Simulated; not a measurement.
Input and command of a calculation (plane waves; scalar-relativistic PAW potentials unless the input names others):

```yaml
crystal:
  lattice:
    - [3.9582481031, 0.0, 0.0]
    - [0.0, 3.9838712711, 0.0165704358]
    - [0.0, 0.0165704358, 4.0891584822]
  atoms:
    - { symbol: Rb, position: [0.0152440167, 0.0, 0.0] }
    - { symbol: Cl, position: [0.4847559833, 0.5, 0.5] }
basis:
  ecutwfc: "40.4 Ry"
kpoints:
  mp_grid: { grid: [6, 6, 6] }
hamiltonian:
  xc: pbesol
scf:
  occupations: { method: fermi_dirac, width: 0.1 }
output:
  forces: true
  eigenvalues: true
  stress: true
```

```bash
dft run input.yaml --threads 1 --pin off --max-ram 1331MiB --backend cpu --events-out ev --progress --plain --runs-dir out
```

Abridged log:
```
Basis set: ecut = 549.67000216 eV, 1875 PW (Γ), exchange–correlation on 64×64×64 points (8 copies of the dense FFT grid, shifted against one another)
Bands: 12, of which v1, the nominal top of the filled ones, is band 8 counted from 1 (7 counted from 0)
Symmetry: 2 space group operations
k-points: 80 of 216 (time reversal used)
SCF iter   1: F=—  HF=-4281.581220 eV  |F-HF|=—  |Δ(HF+E_count)|=         —  Δρ=3.32e-3  dr2=1.16e-2  ethr=1.77e-3  ⟨swp⟩=8.6  Hψ=6942  notcnv=0
SCF iter   2: F=—  HF=-4281.578415 eV  |F-HF|=—  |Δ(HF+E_count)|=   2.80e-3  Δρ=1.07e-3  dr2=4.80e-4  ethr=7.28e-5  ⟨swp⟩=2.0  Hψ=2088  notcnv=0
SCF iter   3: F=—  HF=-4281.578356 eV  |F-HF|=—  |Δ(HF+E_count)|=   5.91e-5  Δρ=4.57e-4  dr2=8.19e-5  ethr=3.00e-6  ⟨swp⟩=2.0  Hψ=1244  notcnv=0
SCF iter   4: F=—  HF=-4281.578386 eV  |F-HF|=—  |Δ(HF+E_count)|=   3.03e-5  Δρ=8.74e-5  dr2=3.49e-6  ethr=5.12e-7  ⟨swp⟩=2.0  Hψ=1502  notcnv=0
SCF iter   5: F=-4281.578387 eV  HF=-4281.578387 eV  |F-HF|=6.20e-8  |Δ(HF+E_count)|=   1.39e-6  Δρ=8.92e-6  dr2=3.47e-8  ethr=2.18e-8  ⟨swp⟩=2.5  Hψ=1628  notcnv=0
SCF iter   6: F=-4281.578387 eV  HF=-4281.578387 eV  |F-HF|=3.37e-10  |Δ(HF+E_count)|=   7.04e-8  Δρ=1.37e-6  dr2=1.59e-9  ethr=2.17e-10  ⟨swp⟩=3.7  Hψ=4744  notcnv=0
SCF 1 converged in 6 iterations: F = -4281.578387 eV  dr2 = 1.59e-9
SCF converged after 6 iterations
Free energy (F): -4281.578387 eV
Harris-Foulkes:  -4281.578387 eV  (|F-HF|=3.37e-10)
Internal energy: -4281.578387 eV  (E = F + TS)
E sigma→0 (E₀):  -4281.578387 eV
Fermi energy:    4.562991 eV
--- Forces (eV/Å), atoms counted from 1 ---
  atom   1  Rb    -0.05588570     0.00000000     0.00000000
  atom   2  Cl     0.05591885     0.00000000     0.00000000
--- Stress (GPa, compression-positive) ---
       -0.977197       0.000000       0.000000
        0.000000      -1.187852      -0.030721
        0.000000      -0.030721      -2.057877
  P = ⅓ Tr σ = -1.4076 GPa (-14.076 kbar)
```

Apart from outputs and empty bands, the input differs from a reference run on usual settings in basis.ecutwfc: 420 → "40.4 Ry"; scf.occupations.method: "gaussian" → "fermi_dirac"; scf.occupations.width: 0.02 → 0.1. The reference, at the same geometry (not necessarily relaxed), gave pressure -1.41 GPa, largest force 0.056 eV/Å, gap on the mesh 4.49 eV. This run converged in 6 SCF iterations (reference: 6) with an energy at zero smearing 0.08 meV/atom below the reference's, pressure -1.41 GPa, largest force 0.056 eV/Å, gap on the mesh 4.49 eV.

Time and hardware: of two timed runs behind this (inputs of 2 atoms), the shorter needed 9.5 s of wall time and the longer 13 s, on one thread (processor not recorded). Of these: PBEsol single point, 9.5 s. The program was a development build.
